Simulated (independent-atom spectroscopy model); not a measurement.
# Photoelectron survey of NaCuSe

Material: NaCuSe, density 4.794 g/cm³ (from a cell in the Crystallography Open Database). Simulated survey. Each area is atoms × Dirac-Hartree-Slater cross section × dipole angular factor (unpolarised light) × TPP-2M mean free path, with flat transmission and tabulated elemental binding energies, so there are no chemical shifts. The TPP-2M gap parameter is set to 0, which shortens the paths if the solid is an insulator. Listed are full shells bound by more than 14 eV, with kinetic energy above 150 eV and area above 1 % of the strongest (a doublet is listed only if both partners pass the cuts on binding and kinetic energy, and then whole if its stronger partner passes 1 %); Auger lines and the 2s levels of N, O and F are left out, and shallow levels are bands in real solids.

Conditions: photon energy 1486.7 eV, 54.7° between source and analyser.

```
binding energy (eV)  assignment  relative intensity
               30.5       Na 2p                 2.4
               54.6    Se 3d5/2                16.5
               55.5    Se 3d3/2                11.3
               63.5       Na 2s                 5.2
               75.1    Cu 3p3/2                19.8
               77.3    Cu 3p1/2                10.3
              122.5       Cu 3s                11.3
              160.7    Se 3p3/2                34.5
              166.5    Se 3p1/2                17.9
              229.6       Se 3s                15.9
              932.7    Cu 2p3/2               100.0
              952.3    Cu 2p1/2                50.3
             1070.8       Na 1s                42.9
             1096.7       Cu 2s                26.5
```

Question: How do the shares of the listed intensity compare with the atomic fractions?

Answer: Cu: 59.8 % of the intensity, 33.3 % of the atoms; Se: 26.3 % of the intensity, 33.3 % of the atoms; Na: 13.8 % of the intensity, 33.3 % of the atoms. Subshell cross sections and mean free paths differ from peak to peak.
